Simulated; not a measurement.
## LDA, PBE, PBEsol and r²SCAN on NbIr

```
Nb Ir
1.0
     2.87823    0.00000    0.00000
     0.00000    2.87823    0.00000
     0.00000    0.00000    3.87415
Nb Ir
1 1
Direct
  0.50000 0.50000 0.50000
  0.00000 0.00000 0.00000
```

Atoms are numbered in the order listed.

Structure from Materials Project entry mp-1359 (possibly hypothetical), not relaxed further.

No spin–orbit coupling, which matters for the heavy atoms here.

One fixed cell is solved with several functionals by PAW (frozen-core files), scalar-relativistically. A positive pressure means that the functional wants a larger cell.

The PAW files were made with PBE; their cores are remade for each functional.

Sampling and basis: a Γ-centred 14×14×11 k mesh, Fermi–Dirac smearing of 0.05 eV, cutoff 420 eV, no spin polarisation; the PAW files were made with PBE, and the program remakes their frozen cores for this functional.

Cutoffs: PBEsol 420 eV, LDA 420 eV, r²SCAN 500 eV, PBE 420 eV.

| setting | P (GPa) | lowest level at Γ above −25 eV, from the valence-band top or, without a gap, the Fermi level (eV) |
| --- | --- | --- |
| PBEsol | -8.03 | -8.41 |
| LDA | -12.68 | -8.39 |
| r²SCAN | -3.41 | -8.80 |
| PBE | 0.24 | -8.37 |

Run times: 4 timed runs behind this (inputs of 2 atoms) took 7.4 to 21 s of wall time each, on one thread of Arm Neoverse V1 or Arm Neoverse V2. Launch command: `dft run input.yaml --threads 1 --pin off --max-ram 2048MiB --backend cpu --events-out ev --progress --plain --runs-dir out`. The hosts were shared, and the program was a development build.
